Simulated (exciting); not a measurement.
A run of exciting sodium is set up as follows.

Contents of input.xml:

```xml
<input>
  <title>BiSe</title>
  <structure speciespath="./" tshift="false">
    <crystal scale="1">
      <basevect>0.000000000000 5.659729743254 5.659729743254</basevect>
      <basevect>5.659729743254 0.000000000000 5.659729743254</basevect>
      <basevect>5.659729743254 5.659729743254 0.000000000000</basevect>
    </crystal>
    <species speciesfile="Bi.xml" rmt="2.3">
      <atom coord="0.000000000000 0.000000000000 0.000000000000"/>
    </species>
    <species speciesfile="Se.xml" rmt="2">
      <atom coord="0.500000000000 0.500000000000 0.500000000000"/>
    </species>
  </structure>
  <groundstate do="fromscratch" ngridk="8 8 8" rgkmax="9" gmaxvr="14" lmaxapw="10" lmaxmat="10" lmaxvr="8" xctype="GGA_PBE" stype="Gaussian" swidth="0.00073499" nempty="10" ValenceRelativity="iora*" epsengy="1e-05" epspot="1e-05" maxscl="60" tforce="true" outputlevel="normal"/>
</input>
```

Potentials or basis: all-electron LAPW+lo, shipped species files, valence relativity iora*.

Run with:

```sh
$ OMP_NUM_THREADS=1 exciting_smp
```

(1) Predict the band gap on the k mesh.

Answers

(1) none (metal or under the smearing width).

Caveat: spin-orbit coupling is left out, which moves the levels of the heavy elements.

Timing: a run of the PBE single point behind this (2 atoms in its input) took 5.8 min of wall time on one thread of Arm Neoverse V1. The host was shared with other jobs, which can slow a run.
